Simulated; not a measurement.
**Sn2Ir: the effect of functional**

Crystal: Sn2Ir.

```
CELL_PARAMETERS angstrom
0.00000 3.16900 3.16900
3.16900 0.00000 3.16900
3.16900 3.16900 0.00000
ATOMIC_POSITIONS crystal
Ir 0.00000 0.00000 0.00000
Sn 0.75000 0.75000 0.75000
Sn 0.25000 0.25000 0.25000
```

Alike in all runs:

- Program: an electronic-structure code
- Task: band structure
- Potentials or basis: all-electron LAPW, scalar-relativistic
- Basis error allowed: 0.002 eV/atom
- k mesh: 7 × 7 × 7
- Occupations: fermi-dirac, width 0.05 eV
- Spin: no spin polarisation

Question: One run gave: pressure 0.2 GPa. Which functional did it use?
A. LDA
B. r2SCAN
C. PBEsol

Answer: C.

```csv
functional,cutoff,pressure (GPa)
PBEsol,252 eV (chosen from the basis error),0.2
LDA,253 eV (chosen from the basis error),-2.4
r2SCAN,252 eV (chosen from the basis error),1.6
```

Runs at the PBE level aren't shown here.

Wall times with 3 atoms in the input: LDA band structure, 16 s; PBEsol band structure, 16 s; r2SCAN band structure, 19 s. They ran on 2 threads of Arm Neoverse V1. This isn't a like-for-like benchmark. The hosts were shared with other jobs. The program was a development build.
